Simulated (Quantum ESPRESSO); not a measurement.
The system is TiSi.

```xyz
2
Lattice="3.7989 0.0000 0.0000 0.0000 1.8067 2.1395 0.0000 -1.8067 2.1395" Properties=species:S:1:pos:R:3 pbc="T T T"
Ti    0.0000    0.0000    0.1919
Si    1.8995    0.0000    2.3819
```

The cell comes from a database or a generator and needn't be the stable form of this composition.

* Program: Quantum ESPRESSO 7.5
* Task: phonons
* Functional: PBEsol
* Potentials or basis: PseudoDojo 0.4.1 SR PBEsol standard
* Cutoff: 1143 eV
* Density cutoff: 4572 eV
* k mesh: 5 × 7 × 7
* Occupations: methfessel-paxton, width 0.136 eV
* Spin: no spin polarisation
* Mixing beta: 0.5
* Most SCF iterations: 120
* SCF threshold: 4e-10 Ry

The cell and the atoms were relaxed first, to 14.11 Å³/atom (a = 3.769 Å, b = 2.746 Å, c = 2.746 Å, α = 83.25°, β = 90.00°, γ = 90.00°), and the response was taken there. The relaxed cell has space group Cmmm (No. 65).

```
Ti Si
1.0
     3.76893    0.00000    0.00000
     0.00000    1.82398    2.05260
     0.00000   -1.82398    2.05260
Ti Si
1 1
Direct
  0.00000 0.05075 0.05075
  0.50000 0.55075 0.55075
```

At Γ the optical frequencies are 157 307 377 cm⁻¹, at a pressure of 0.0 GPa.

Problem. How do the modes respond when the cell is scaled evenly, at fixed shape?

Solution. The highest mode has a Grüneisen parameter of 1.70. None of the listed modes softens on compression. Real pressure also changes the shape of this cell, most of all in layered crystals, so these aren't the shifts under hydrostatic load.

Frequencies at 99 % and 101 % of the volume (pressures 1.5 and -1.4 GPa), ions relaxed:
| mode | 99 % (cm⁻¹) | 101 % (cm⁻¹) | Grüneisen parameter |
| --- | --- | --- | --- |
| 4 | 161.4 | 153.7 | 2.44 |
| 5 | 312.1 | 301.1 | 1.80 |
| 6 | 383.7 | 370.8 | 1.70 |

Modes are matched by their order; those that don't vary smoothly over the three volumes are left out.

Caveat: the k mesh is coarse; the mesh is thin for the phonons of a metal; the cell relaxed to another space group than the one typed.

The PBEsol phonon run behind this took 7.1 min on one thread of AMD EPYC 9R45 (Zen 5). The host was shared, so the time is rough.
